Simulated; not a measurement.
# Al3Cu: how the plane-wave cutoff moves the results

Theory: DFT PBE, scalar-relativistic, plane waves, PAW.

```cif
data_structure
_symmetry_space_group_name_H-M 'P 1'
_symmetry_Int_Tables_number 1
_cell_length_a 2.7784
_cell_length_b 2.7784
_cell_length_c 7.5134
_cell_angle_alpha 90.000
_cell_angle_beta 90.000
_cell_angle_gamma 90.000
_cell_volume 58.00
loop_
_atom_site_label
_atom_site_type_symbol
_atom_site_fract_x
_atom_site_fract_y
_atom_site_fract_z
_atom_site_occupancy
Al1 Al 0.00000 0.00000 0.50000 1
Al2 Al 0.50000 0.50000 0.22612 1
Al3 Al 0.50000 0.50000 0.77388 1
Cu1 Cu 0.00000 0.00000 0.00000 1
```

The Γ-centred k-mesh is 16×16×6 and the occupation rule is Gaussian smearing, 0.1 eV. The spin treatment is unpolarised and the valence charge of the PAW sets is Al 3, Cu 19.

The atoms stay fixed while the plane-wave cutoff is varied. ΔE is the energy extrapolated to zero smearing, less that of the reference run (850 eV). The cell isn't necessarily relaxed at this level. Pressure is positive in compression and holds a correction for the finite cutoff (Pulay stress).

Times are rough; the reference took 31 s on 1 thread of Arm Neoverse V2, with other jobs on the host, peak memory 0.67 GiB.

```tsv
cutoff (eV)	ΔE (meV/atom)	P (GPa)	largest change of a force component (eV/Å)	plane waves at Γ	wall time (s)
150	22229	18.36	0.735	235	4.2
200	4059	2.58	0.030	389	4.2
250	721	7.33	0.094	511	4.4
300	91.6	4.43	0.045	681	5.4
350	9.57	3.86	0.007	863	8.8
380	3.20	3.83	0.001	987	8.2
420	1.20	3.84	0.000	1157	10
460	0.58	3.84	0.000	1263	11
520	0.20	3.84	0.000	1571	16
600	0.10	3.84	0.000	1935	17
700	0.05	3.84	0.000	2405	21
850	0.00	3.84	0.000	3275	31
```